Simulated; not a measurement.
# CoPd (R-3m): further runs

One crystal, CoPd, is run at these levels: PBEsol; tasks: band structure.

Everything below comes from runs of the program. Logs are shortened: lines on timing, memory, paths and dates and some standing lists are left out, and cuts for length are marked.

## Step 1: The crystal as given

The structure is trigonal, space group R-3m (No. 166). The conventional cell has a = 2.692 Å, b = 2.692 Å, c = 12.882 Å, α = 90.00°, β = 90.00°, γ = 120.00°. Pd (site symmetry -3m) has 6 Co at 2.65 Å and 6 Pd at 2.69 Å as nearest neighbours. Co (site symmetry -3m) has 6 Pd at 2.65 Å and 6 Co at 2.69 Å as nearest neighbours.

The cell comes from a database or a generator and needn't be the stable form of this composition.

## Step 2: Band structure, PBEsol, collinear spin, ferromagnetic start

input.yaml

```yaml
crystal:
  lattice:
    - [1.3459330638, 0.7770748167, 4.2939193827]
    - [-1.3459330638, 0.7770748167, 4.2939193827]
    - [0.0, -1.5541496334, 4.2939193827]
  atoms:
    - { symbol: Pd, position: [0.5, 0.5, 0.5] }
    - { symbol: Co, position: [0.0, 0.0, 0.0], spin: 2.0 }
kpoints:
  mp_grid: { grid: [11, 11, 11] }
  band_path:
    path:
      - [0.0, 0.0, 0.0]
      - [0.5, 0.0, 0.0]
      - [0.5, 0.1885003314, -0.1885003314]
    npoints: 10
scf:
  occupations: { method: fermi_dirac, width: 0.05 }
hamiltonian:
  xc: pbesol
  pseudopotentials: { kind: all_electron, datasets: crystal }
magnetization:
  spin_polarized: true
output:
  forces: true
  stress: true
  eigenvalues: true
```

Potentials or basis: all-electron PAW datasets made for the crystal.

The run is started by

```
> dft run input.yaml --threads 2 --pin off --max-ram 6144MiB --backend cpu --events-out ev --progress --plain --runs-dir out
```

Log:

```text
Warning: RAYON_NUM_THREADS=2 ignored (pool sized by the plan → 2); use --threads N
basis.fft_grid_basis auto: the FFT boxes are laid along the combinations [[1, 0, -1], [0, 1, -1], [0, 0, 1]] of the cell's own vectors, 2.692, 2.692 and 4.567 Å long. The dense box has 15×15×25 points. Along the cell's own vectors, as sized, it would have 25×25×25, 2.78 times as many. Of the 12 symmetry operations that the crystal satisfies within crystal.symmetry.tolerance (time reversal apart; of a slab, those that keep its plane) the dense box along the cell's own vectors carries 12, and the one as laid loses 8 of those. basis.fft_grid_basis: typed keeps the cell's own vectors: state it where this run's energies or levels are differenced outside the engine with another run's, or held beside a run that keeps those vectors.
hamiltonian.pseudopotentials.datasets: crystal makes datasets for this crystal and solves the spheres of its atoms anew in each pass: cutoff 280.0 eV, the density's 1120.0 eV; for an error of 0.50 meV an atom under PBE, 1.0 meV for the cell; an energy difference from a run of another recipe may be off by several times the error for the cell, under r2SCAN by more, where some 0.1 meV an atom stays at smaller errors; Co in spheres of 1.302 Å, 17 of its electrons in bands; Pd in spheres of 1.344 Å, 18 of its electrons in bands
Engine: dft, aarch64-unknown-linux-gnu
Pseudopotentials: kind: all_electron
Pseudopotential: Pd, paw, valence charge 18, recommended cutoff 280 eV (normal), crystal/all_electron/pbesol/scalar/gaussian/Pd, Koelling and Harmon's equation, gaussian nucleus
Pseudopotential: Co, paw, valence charge 17, recommended cutoff 280 eV (normal), crystal/all_electron/pbesol/scalar/gaussian/Co, Koelling and Harmon's equation, gaussian nucleus
Functional definition: PBEsol
  exchange = pbesol_x
  correlation = pbesol_c
a search for the magnetic state begins, with frozen cores and fixed partial waves. It gives no result and prints no iterations
the search for the magnetic state of this step took 14 SCF iterations with frozen cores. It stayed in its first state, in which the spheres begin
Crystal: 2 atoms, lattice volume = 26.946 Å³
Basis set: ecut = 280 eV, 275 PW (Γ), FFT grids on a1−a3, a2−a3, a3, exchange–correlation on 30×30×50 points (8 copies of the dense FFT grid, shifted against one another)
Bands: 23, of which v1, the nominal top of the filled ones, is band 18 counted from 1 (17 counted from 0)
Symmetry: 12 space group operations
Space group: R-3m (ITA 166), of the structure as read, at distance tolerance 3.0e-5 Å
Magnetic group: BNS 166.97 (UNI 1327), of the structure as read, at distance tolerance 3.0e-5 Å
k-points: 146 of 1331
Non-local potential: Pd, projectors of the file, l = 0: 3, l = 1: 2, l = 2: 2
Non-local potential: Co, projectors of the file, l = 0: 3, l = 1: 3, l = 2: 2
PAW form: soft (Blöchl's): semilocal exchange-correlation on the pseudo side does not see the compensation charge
PAW one-centre angular grid: Pd, 590 points (default); XC on its mesh's 1869 points in the sphere
PAW one-centre angular grid: Co, 590 points (default); XC on its mesh's 1913 points in the sphere
Initial density: read from a saved state, or passed on in memory by an earlier SCF of this step, an earlier step, the calling program or the single point that the run made first
Starting moments: Σ|m| = 2 μB on 1 of 2 sites; this step starts from the density that it was given
Initial wavefunctions: pseudopotential atomic-orbital guess
Functional: x = pbesol(κ = 0.804, μ = 0.12345679012345678), c = pbesol(β = 0.046)
iter 1 solved again at ethr=1.13e-4 eV; its pass at ethr=1.00e-1 eV (dr2=3.95e-2 eV) is discarded
SCF iter   1: F=—  HF=-175124.728155 eV  |F-HF|=—  |Δ(HF+E_count)|=         —  Δρ=1.10e-2 (↑1.10e-2 ↓1.00e-2)  dr2=6.56e-2  dr2_m=8.83e-3  M=2.174 μB ∫|m|=2.377 μB  β_m=0.30  ethr=1.13e-4  ⟨swp⟩=4.3  Hψ=39065  notcnv=0
preconditioner: auto → none  [metal: Δε(μ)=0.002 eV  Ē_g=9.747 eV  σ=0.050 eV  W_gap=0.01  n_scr=8 (ndim 8)  ℏωp=31.2 eV  f_vac=0.000  D(μ)=2.11/eV (n_scr^D=28)]
SCF iter   2: F=—  HF=-175124.790869 eV  |F-HF|=—  |Δ(HF+E_count)|=   6.27e-2  Δρ=4.34e-2 (↑2.09e-2 ↓4.34e-2)  dr2=1.47e0  dr2_m=3.68e-2  M=2.265 μB ∫|m|=2.480 μB  β_m=0.13  ethr=1.13e-4  ⟨swp⟩=3.2  Hψ=18208  notcnv=0  defer=2  recentre
SCF iter   3: F=—  HF=-175124.698945 eV  |F-HF|=—  |Δ(HF+E_count)|=   9.19e-2  Δρ=9.82e-3 (↑9.82e-3 ↓8.88e-3)  dr2=5.89e-2  dr2_m=6.25e-3  M=2.179 μB ∫|m|=2.383 μB  β_m=0.04  ethr=1.13e-4  ⟨swp⟩=3.1  Hψ=18242  notcnv=0
SCF iter   4: F=—  HF=-175124.682672 eV  |F-HF|=—  |Δ(HF+E_count)|=   1.63e-2  Δρ=9.04e-3 (↑9.04e-3 ↓5.21e-3)  dr2=1.94e-2  dr2_m=1.11e-3  M=2.189 μB ∫|m|=2.397 μB  β_m=0.07  ethr=1.13e-4  ⟨swp⟩=2.0  Hψ=13396  notcnv=0  defer=1
SCF iter   5: F=—  HF=-175124.671671 eV  |F-HF|=—  |Δ(HF+E_count)|=   1.10e-2  Δρ=5.28e-3 (↑5.28e-3 ↓3.81e-3)  dr2=1.12e-2  dr2_m=1.37e-3  M=2.184 μB ∫|m|=2.391 μB  β_m=0.12  ethr=5.53e-5  ⟨swp⟩=2.0  Hψ=12071  notcnv=0  defer=1
iter 6 solved again at ethr=1.53e-6 eV; its pass at ethr=3.20e-5 eV (dr2=5.34e-4 eV) is discarded
SCF iter   6: F=—  HF=-175124.673375 eV  |F-HF|=—  |Δ(HF+E_count)|=   1.70e-3  Δρ=1.07e-3 (↑1.01e-3 ↓1.07e-3)  dr2=5.42e-4  dr2_m=1.05e-4  M=2.186 μB ∫|m|=2.394 μB  β_m=0.12  ethr=1.53e-6  ⟨swp⟩=2.5  Hψ=28329  notcnv=0  defer=1
SCF iter   7: F=—  HF=-175124.673468 eV  |F-HF|=—  |Δ(HF+E_count)|=   9.28e-5  Δρ=9.17e-4 (↑8.99e-4 ↓9.17e-4)  dr2=3.85e-4  dr2_m=7.75e-5  M=2.186 μB ∫|m|=2.394 μB  β_m=0.56  ethr=1.53e-6  ⟨swp⟩=2.0  Hψ=12026  notcnv=0
SCF iter   8: F=—  HF=-175124.673969 eV  |F-HF|=—  |Δ(HF+E_count)|=   5.01e-4  Δρ=9.92e-5 (↑3.63e-5 ↓9.92e-5)  dr2=2.44e-6  dr2_m=7.21e-7  M=2.185 μB ∫|m|=2.393 μB  β_m=0.57  ethr=1.10e-6  ⟨swp⟩=2.4  Hψ=12172  notcnv=0
SCF iter   9: F=—  HF=-175124.673970 eV  |F-HF|=—  |Δ(HF+E_count)|=   5.91e-7  Δρ=1.05e-4 (↑1.33e-5 ↓1.05e-4)  dr2=4.65e-6  dr2_m=6.06e-7  M=2.185 μB ∫|m|=2.393 μB  β_m=0.57  ethr=6.98e-9  ⟨swp⟩=3.0  Hψ=13605  notcnv=0
SCF iter  10: F=—  HF=-175124.673970 eV  |F-HF|=—  |Δ(HF+E_count)|=   1.34e-7  Δρ=6.54e-5 (↑6.35e-6 ↓6.54e-5)  dr2=2.18e-6  dr2_m=2.29e-7  M=2.185 μB ∫|m|=2.393 μB  β_m=0.65  ethr=6.98e-9  ⟨swp⟩=2.0  Hψ=12025  notcnv=0
SCF iter  11: F=—  HF=-175124.673970 eV  |F-HF|=—  |Δ(HF+E_count)|=   1.20e-7  Δρ=2.25e-5 (↑3.00e-6 ↓2.25e-5)  dr2=2.76e-7  dr2_m=2.63e-8  M=2.185 μB ∫|m|=2.393 μB  β_m=0.83  ethr=6.22e-9  ⟨swp⟩=2.0  Hψ=12026  notcnv=0
SCF iter  12: F=—  HF=-175124.673969 eV  |F-HF|=—  |Δ(HF+E_count)|=   1.70e-8  Δρ=2.04e-6 (↑1.87e-6 ↓2.04e-6)  dr2=4.66e-9  dr2_m=1.32e-11  M=2.185 μB ∫|m|=2.393 μB  β_m=0.70  ethr=7.88e-10  ⟨swp⟩=2.0  Hψ=12028  notcnv=0
SCF iter  13: F=—  HF=-175124.673974 eV  |F-HF|=—  |Δ(HF+E_count)|=   4.40e-6  Δρ=6.93e-6 (↑6.93e-6 ↓5.54e-6)  dr2=1.39e-8  dr2_m=1.96e-9  M=2.185 μB ∫|m|=2.393 μB  β_m=0.70  ethr=1.33e-11  ⟨swp⟩=3.8  Hψ=17502  notcnv=0
SCF iter  14: F=—  HF=-175124.673974 eV  |F-HF|=—  |Δ(HF+E_count)|=   1.05e-7  Δρ=3.62e-5 (↑1.06e-5 ↓3.62e-5)  dr2=8.70e-7  dr2_m=4.26e-8  M=2.185 μB ∫|m|=2.393 μB  β_m=0.85  ethr=1.33e-11  ⟨swp⟩=3.7  Hψ=16548  notcnv=0  recentre
SCF iter  15: F=—  HF=-175124.673974 eV  |F-HF|=—  |Δ(HF+E_count)|=   1.69e-8  Δρ=3.93e-5 (↑1.09e-5 ↓3.93e-5)  dr2=9.96e-7  dr2_m=5.09e-8  M=2.185 μB ∫|m|=2.393 μB  β_m=0.58  ethr=1.33e-11  ⟨swp⟩=4.0  Hψ=17583  notcnv=0
SCF iter  16: F=—  HF=-175124.673974 eV  |F-HF|=—  |Δ(HF+E_count)|=   7.26e-8  Δρ=1.43e-5 (↑3.95e-6 ↓1.43e-5)  dr2=1.31e-7  dr2_m=6.83e-9  M=2.185 μB ∫|m|=2.393 μB  β_m=0.63  ethr=1.33e-11  ⟨swp⟩=3.2  Hψ=16231  notcnv=0
SCF iter  17: F=-175124.673974 eV  HF=-175124.673974 eV  |F-HF|=5.21e-9  |Δ(HF+E_count)|=   1.13e-8  Δρ=2.61e-6 (↑6.81e-7 ↓2.61e-6)  dr2=4.54e-9  dr2_m=2.41e-10  M=2.185 μB ∫|m|=2.393 μB  ethr=1.33e-11  ⟨swp⟩=3.0  Hψ=14934  notcnv=0
SCF 1 converged in 17 iterations: F = -175124.673974 eV  dr2 = 4.54e-9
NSCF: frozen V_eff on 21 k-points
SCF converged after 17 iterations
Magnetization: 2.1854 μB (18.5927 up, 16.4073 down)
Absolute magnetization: 2.3934 μB (∫|ρ↑−ρ↓|)
Spin contamination: 0.0403 ħ² per cell (⟨S²⟩ above its minimum at these occupations)
Per-site moments (μB) at R_I (Å): [(0.30009801022777016, 1.0933053176178817), (1.9786138247208773, 1.0933053176178817)]
Free energy (F): -175124.673974 eV
Harris-Foulkes:  -175124.673974 eV  (|F-HF|=5.21e-9)
Internal energy: -175124.657422 eV  (E = F + TS)
E sigma→0 (E₀):  -175124.665698 eV
Entropy (-TS):   -0.016552 eV (-8.276 meV/atom)
Past the cutoff: the bands carry plane waves up to 1.75 times it, of which those up to 1.5 times it add -0.000701 eV an atom, each by itself; the spheres take 0.000400 eV an atom off the energy for waves past 1.75 times it
By the cutoff:   a pressure is off by up to 0.010 GPa (1.2 times the spheres' own share and the shells' term, over an atom's volume, and 0.004 GPa: a bound that held against runs at twice the plane waves)
Past the cutoffs: a stress includes 0.0001 GPa for waves and charges beyond them, in addition to the slope of what the spheres take
In the spheres:  the bands' charges fall short by 1.0e-6 e at most (sound up to 1e-3)
Fermi energy:    19.414736 eV
--- Per-component energies (eV) ---
  E_band       = -382.095503
  E_kinetic    = 298.344743
  E_local      = -2711.268612  (includes V_loc(G=0)·N_el)
  E_nonlocal   = -729.960214
  E_hartree    = 1503.293725
  E_xc         = -97.806629
  E_vxc        = -127.775276  (∫ρ·V_xc dr)
  E_paw        = -177685.674300  (= ΣΔE_a)
  E_vpaw       = -9770.577571  (= ΣTr[D̂ρ^β])
  E_ewald      = -5354.139383
  E_smearing   = -0.016552  (= −TS)
  E_closure    = 9652.553248  (closes the sum)
  Σ components = -175124.673974   (vs F -175124.673974, Δ=0.00e0)
  The terms above E_closure are by the made datasets' own strengths, without shells solved beside the bands.
--- Forces (eV/Å), atoms counted from 1 ---
  atom   1  Pd    -0.00000000     0.00000000     0.00000000
  atom   2  Co     0.00000000     0.00000000    -0.00000000
  max |Σ_I F_I| component: 1.68e-29 eV/Å
--- Stress (GPa, compression-positive) ---
      -10.555750      -0.000000      -0.000000
       -0.000000     -10.555750      -0.000000
        0.000000      -0.000000      -9.194608
  P = ⅓ Tr σ = -10.1020 GPa (-101.020 kbar)
--- Band table (eV; the first three rows and the last of 292) ---
  k-point 0 ↑: bands = ["-76.5100", "-65.2343", "-39.9936", "-39.8071", "-39.8071", "-31.0457", "-30.7321", "-30.7321", "11.3092", "13.8168", "16.0141", "16.0141", "16.5503", "16.5503", "16.6001", "17.6332", "17.6332", "18.6064", "18.6064", "19.6718", "25.6872"]
  k-point 1 ↑: bands = ["-76.5090", "-65.2304", "-39.9925", "-39.8152", "-39.8091", "-31.0417", "-30.7642", "-30.7399", "11.5787", "14.0072", "15.8930", "16.1694", "16.4224", "16.6222", "16.6622", "17.5410", "17.6677", "17.7772", "18.5454", "20.7520", "25.7807"]
  k-point 2 ↑: bands = ["-76.5064", "-65.2200", "-39.9894", "-39.8368", "-39.8145", "-31.0312", "-30.8498", "-30.7607", "12.3354", "14.4729", "15.6478", "16.0233", "16.5274", "16.7820", "16.8657", "16.9402", "17.4273", "17.7991", "18.3837", "22.2689", "26.1777"]
  k-point 145 ↓: bands = ["-74.1731", "-64.9699", "-37.6666", "-37.5568", "-37.5499", "-30.7362", "-30.5220", "-30.4976", "13.4058", "13.7198", "15.9964", "16.2917", "16.6543", "17.5510", "18.0229", "18.7231", "18.7760", "18.9156", "19.7055", "19.8264", "33.0476"]
```

It took 38 s on 2 threads of Arm Neoverse V2, shared host; peak memory 1.2 GiB.

What came out:

```
Free energy             : -175124.6740 eV
Pressure                : -10.1 GPa
Band gap along the path : none (metal or under the smearing width)
Net moment              : 2.19 μB per cell
Absolute moment         : 2.39 μB per cell
Site moments            : Pd +0.30; Co +1.98 μB
```

Levels at the corners of the path, in eV from the Fermi level:
Spin up:
```
point  band 15  band 16  band 17  band 18  band 19  band 20  band 21  band 22
    Γ    -2.81    -1.78    -1.78    -0.81    -0.81     0.26     6.27    16.95
    L    -2.17    -2.14    -1.17    -0.23     1.91     2.99     7.46     9.23
   B1    -1.92    -1.87    -1.13    -0.90     4.28     5.19     6.34     6.50
```
Spin down:
| point | band 13 | band 14 | band 15 | band 16 | band 17 | band 18 | band 19 | band 20 |
| --- | --- | --- | --- | --- | --- | --- | --- | --- |
| Γ | -1.83 | -1.83 | -1.41 | -0.22 | -0.22 | 0.29 | 0.74 | 0.74 |
| L | -1.92 | -1.87 | -1.00 | -0.08 | 0.00 | 0.91 | 2.95 | 3.15 |
| B1 | -3.04 | -1.11 | -0.51 | -0.34 | 0.35 | 0.59 | 4.86 | 5.57 |

## Step 3: Band structure, PBEsol, collinear spin, ferromagnetic start

Changes to input.yaml since step 2:

```diff
@@ -20,3 +20,6 @@
   xc: pbesol
-  pseudopotentials: { kind: all_electron, datasets: crystal }
+  pseudopotentials:
+    kind: all_electron
+    lapw: { basis_error: 0.001 }
+    dirac_shells: { Co: ["2p"], Pd: ["3p", "3d"] }
 magnetization:
```

Potentials or basis: all-electron LAPW, inner shells corrected to Dirac's equation.

The run is started by

```
> dft run input.yaml --threads 2 --pin off --max-ram 6144MiB --backend cpu --events-out ev --progress --plain --runs-dir out
```

Run time: 51 s. Hardware: 2 threads of Arm Neoverse V2, shared host; peak memory 0.89 GiB.

It converged, with:

| Quantity | Value |
| --- | --- |
| Free energy | -175153.3503 eV |
| Pressure | -10.1 GPa |
| Band gap along the path | none (metal or under the smearing width) |
| Net moment | 2.19 μB per cell |
| Absolute moment | 2.39 μB per cell |
| Site moments | Pd +0.29; Co +1.97 μB |

Stress tensor (GPa, compression positive):
```
-10.54   0.00   0.00
  0.00 -10.54   0.00
  0.00   0.00  -9.18
```

Levels at the corners of the path, in eV from the Fermi level:
Spin up:
```csv
point,band 20,band 21,band 22,band 23,band 24,band 25,band 26,band 27
Γ,-2.81,-1.78,-1.78,-0.81,-0.81,0.26,6.27,16.95
L,-2.17,-2.14,-1.17,-0.23,1.91,2.99,7.46,9.23
B1,-1.92,-1.87,-1.13,-0.90,4.28,5.19,6.34,6.51
```
Spin down:
| point | band 19 | band 20 | band 21 | band 22 | band 23 | band 24 |
| --- | --- | --- | --- | --- | --- | --- |
| Γ | -1.83 | -1.41 | -0.22 | -0.22 | 0.29 | 0.74 |
| L | -1.87 | -1.00 | -0.08 | 0.00 | 0.91 | 2.95 |
| B1 | -1.11 | -0.51 | -0.34 | 0.35 | 0.59 | 4.86 |
